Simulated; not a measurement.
What is wrong with this input? (InP₃)

Someone meant to compute InP₃ with PBE, plane waves and PAW and wrote this input.

```yaml
crystal:
  lattice:
    - [3.7244993001, 2.1503406735, 3.295]
    - [-3.7244993001, 2.1503406735, 3.295]
    - [0.0, -4.300681347, 3.295]
  atoms:
    - { symbol: In, position: [0.2755, 0.2755, 0.2755] }
    - { symbol: In, position: [0.7245, 0.7245, 0.7245] }
    - { symbol: P, position: [0.7963, 0.2414, 0.7963] }
    - { symbol: P, position: [0.7963, 0.7963, 0.2414] }
    - { symbol: P, position: [0.2414, 0.7963, 0.7963] }
    - { symbol: P, position: [0.2037, 0.7586, 0.2037] }
    - { symbol: P, position: [0.7586, 0.2037, 0.2037] }
    - { symbol: P, position: [0.2037, 0.2037, 0.7586] }
basis:
  ecutwfc: 90
kpoints:
  mp_grid: { grid: [6, 6, 6] }
hamiltonian:
  xc: pbe
scf:
  occupations: { method: gaussian, width: 0.1 }
  max_iter: 81
output:
  forces: true
  stress: true
  eigenvalues: true
```

Command:

```bash
dft run input.yaml --threads 2 --pin off --max-ram 5120MiB --backend cpu --events-out ev --progress --plain --runs-dir out
```

Output, shortened (HF is the Harris–Foulkes energy, dr2 the density residual in eV):

```text
Warning: basis.ecutwfc = 90 eV is below the records' recommended 420 eV, and the density's cutoff is lower with it unless basis.ecutrho_ratio is high enough to keep the records' density cutoff: compare with a run at a higher cutoff
Pseudopotential: In, paw, valence charge 13, recommended cutoff 420 eV (normal)
Pseudopotential: P, paw, valence charge 5, recommended cutoff 420 eV (normal)
Crystal: 8 atoms, lattice volume = 158.337 Å³
Basis set: ecut = 90 eV, 317 PW (Γ), exchange–correlation on 36×36×36 points (8 copies of the dense FFT grid, shifted against one another)
Bands: 36, of which v1, the nominal top of the filled ones, is band 28 counted from 1 (27 counted from 0)
Symmetry: 12 space group operations
Space group: R-3m (ITA 166), of the structure as read, at distance tolerance 5.4e-5 Å
k-points: 32 of 216
Initial density: superposition of atomic densities, corrected by the library's trained network
SCF iter   1: HF=-15369.241803 eV  Δρ=6.71e-1  dr2=8.11e2
SCF iter   2: HF=-15235.176530 eV  Δρ=5.03e-1  dr2=4.14e2
SCF iter   3: HF=-15079.702349 eV  Δρ=1.63e-1  dr2=6.04e1
SCF iter   4: HF=-15059.091230 eV  Δρ=4.75e-2  dr2=1.07e1
   ...
SCF iter  11: HF=-15056.234043 eV  Δρ=7.81e-5  dr2=1.12e-5
SCF iter  12: HF=-15056.234042 eV  Δρ=1.05e-5  dr2=3.42e-7
SCF iter  13: F=-15056.234042 eV  HF=-15056.234042 eV  Δρ=3.24e-6  dr2=2.80e-8
SCF 1 converged in 13 iterations: F = -15056.234042 eV  dr2 = 2.80e-8
SCF converged after 13 iterations
Free energy (F): -15056.234042 eV
E sigma→0 (E₀):  -15056.220656 eV
Entropy (-TS):   -0.026774 eV (-3.347 meV/atom)
Fermi energy:    8.820321 eV
--- Forces (eV/Å), atoms counted from 1 ---
  atom   1  In     0.00000000    -0.00000000     0.68227701
  atom   2  In     0.00000000     0.00000000    -0.68227701
  atom   3  P     -0.61312512     0.35398796     0.75764989
  atom   4  P      0.00000000    -0.70797591     0.75764989
  atom   5  P      0.61312512     0.35398796     0.75764989
  atom   6  P      0.61312512    -0.35398796    -0.75764989
  atom   7  P     -0.61312512    -0.35398796    -0.75764989
  atom   8  P      0.00000000     0.70797591    -0.75764989
--- Stress (GPa, compression-positive) ---
      -23.838158      -0.000000       0.000000
        0.000000     -23.838158       0.000000
        0.000000       0.000000     -19.631582
  P = ⅓ Tr σ = -22.4360 GPa (-224.360 kbar)
```

Question: The run finished without an error. What is wrong all the same?

Answer: The fault is a cutoff far under the potentials' need. The plane waves can't represent the pseudo-wavefunctions. The cure is the recommended cutoff.

The change to the input (which also takes the iteration limit of the reference run):

```diff
 basis:
-  ecutwfc: 90
+  ecutwfc: 420
 scf:
-  max_iter: 81
```

Result of the mended run: a largest force of 0.178 eV/Å, no gap. The faulty run's energy lay 84.27 eV per atom higher.

Time of the mended run: 26 s on 2 threads of AMD EPYC (Zen 3) (shared host), peak memory 0.52 GiB.